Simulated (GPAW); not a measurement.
Runs of GPAW 26.7.0 on AlAs. The structure is cubic, space group F-43m (No. 216). Conventional cell: a = 5.661 Å, b = 5.661 Å, c = 5.661 Å, α = 90.00°, β = 90.00°, γ = 90.00°. As (site symmetry -43m) is surrounded by 4 Al at 2.45 Å. Around Al (site symmetry -43m) lie 4 As at 2.45 Å. 

```tsv
task	level	potentials or basis	spin	k mesh	cutoff (eV)	maxiter	band path	band points	spin axis theta (degrees)	spin axis phi (degrees)	mesh quality	gap on the mesh (eV)	pressure (GPa)	V0 of scaled cells (Å³/atom)	B0 (GPa)
single point	HF	GPAW PAW data sets (gpaw-data 1.2.1), pw	off	4 × 4 × 4	450	60	-	-	-	-	coarse	(b)	-	-	-
single point	PBEsol	PAW data sets generated in the run's folder for this functional, pw	off	8 × 8 × 8	600	150	-	-	-	-	not flagged	1.32	0.9	-	-
equation of state	SOGGA	PAW data sets generated in the run's folder for this functional, pw	off	8 × 8 × 8	600	150	-	-	-	-	not flagged	-	-	22.90	73
band structure	revPBE	the program's PAW data sets (release 1.2.1) made for this functional, pw	SOC, no magnetisation	8 × 8 × 8	600	150	GXWKGLUWLK,UX	60	90	45	not flagged	1.38	4.1	-	-
equation of state	PBEsol	PAW data sets generated in the run's folder for this functional, pw	off	8 × 8 × 8	600	150	-	-	-	-	not flagged	-	-	22.94	72
equation of state	BEEF-vdW	GPAW PAW data sets (gpaw-data 1.2.1), pw	off	8 × 8 × 8	600	150	-	-	-	-	not flagged	-	-	(a)	65
```

Alike in all rows: cell as given; smearing fermi-dirac 0.05 eV.

Problem. Estimate the missing entries.

Solution. (a) 23.83; (b) 7.56.

Caveats: some runs use coarse meshes; the PAW data sets were made with another functional, which shifts forces and pressure a little (some runs); exact exchange converges slowly with the k mesh, and this mesh is small (some runs); spin-orbit coupling was added after a scalar SCF, so levels and gaps hold it while energy, forces, pressure and moments don't (some runs); this program's spin-orbit splittings come out too wide for heavy elements (some runs).

A k mesh can miss the band edges, and rows without SOC leave out spin-orbit coupling on As.

Runs at the PBE level aren't shown here.

Wall time of the runs with 2 atoms in the input: PBEsol single point, 11 s; revPBE band structure, 13 s; SOGGA equation of state, 26 s; BEEF-vdW equation of state, 43 s; PBEsol equation of state, 65 s; HF single point, 7.4 min. They ran on one thread of various AMD EPYC, Arm Neoverse and Intel Xeon processors. Each time covers all that its run computed. The hosts were shared with other jobs.
